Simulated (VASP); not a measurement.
Here is a VASP 6.6.1 calculation.

The input POSCAR:

```
SrB6
1.0
    4.1900000000      0.0000000000      0.0000000000
    0.0000000000      4.1900000000      0.0000000000
    0.0000000000      0.0000000000      4.1900000000
Sr B
1 6
Direct
    0.0000000000      0.0000000000      0.0000000000
    0.5000000000      0.7930000000      0.5000000000
    0.5000000000      0.2070000000      0.5000000000
    0.7930000000      0.5000000000      0.5000000000
    0.2070000000      0.5000000000      0.5000000000
    0.5000000000      0.5000000000      0.7930000000
    0.5000000000      0.5000000000      0.2070000000
```

Contents of INCAR.step1:

```
PREC     = Accurate       # precision mode
ENCUT    = 600            # plane-wave cutoff, eV
EDIFF    = 1E-8           # SCF threshold, eV
ISMEAR   = 0              # smearing method
SIGMA    = 0.02           # smearing width, eV
LREAL    = False          # projectors in reciprocal space
LASPH    = True           # aspherical terms in the spheres
NELM     = 80             # most SCF steps
ALGO     = Normal         # electronic algorithm
ISIF     = 3              # what is computed and relaxed
LWAVE    = False          # write WAVECAR
LCHARG   = False          # write CHGCAR
GGA      = PS             # functional
IBRION   = 2              # ionic algorithm
NSW      = 40             # ionic steps
EDIFFG   = -0.002         # ionic threshold
KPAR     = 4
```

The input INCAR.step2:

```
PREC     = Accurate       # precision mode
ENCUT    = 600            # plane-wave cutoff, eV
EDIFF    = 1E-8           # SCF threshold, eV
ISMEAR   = 0              # smearing method
SIGMA    = 0.02           # smearing width, eV
LREAL    = False          # projectors in reciprocal space
LASPH    = True           # aspherical terms in the spheres
NELM     = 80             # most SCF steps
ALGO     = Normal         # electronic algorithm
ISIF     = 2              # what is computed and relaxed
LWAVE    = False          # write WAVECAR
LCHARG   = False          # write CHGCAR
GGA      = PS             # functional
IBRION   = 8              # ionic algorithm
NSW      = 1              # ionic steps
LEPSILON = True           # dielectric tensor by DFPT
KPAR     = 4
```

Contents of KPOINTS:

```
Automatic mesh
0
Gamma
  6 6 6
```

Potentials or basis: VASP PAW PBE potentials, release 64 (Sr_sv, B).

Command:

```console
$ cat potpaw_PBE.64/Sr_sv/POTCAR potpaw_PBE.64/B/POTCAR > POTCAR
$ cp INCAR.step1 INCAR
$ mpirun -np 4 vasp_std > vasp.out
$ cp CONTCAR POSCAR
$ cp INCAR.step2 INCAR
$ mpirun -np 4 vasp_std > vasp.out
```

(1) Predict the electronic dielectric tensor (diagonal).

(2) Estimate the Born charges (mean of the diagonal).

(3) Estimate the relaxed cell.

Answers

(1) 8.47.

(2) Sr +2.93; B -0.49 e.

(3) a = 4.175 Å, b = 4.175 Å, c = 4.175 Å, α = 90.00°, β = 90.00°, γ = 90.00°.

Run time: the PBEsol phonon run behind this took 5.1 min on 4 MPI ranks of Intel Xeon Platinum 8488C (Sapphire Rapids). The host was shared with other jobs.
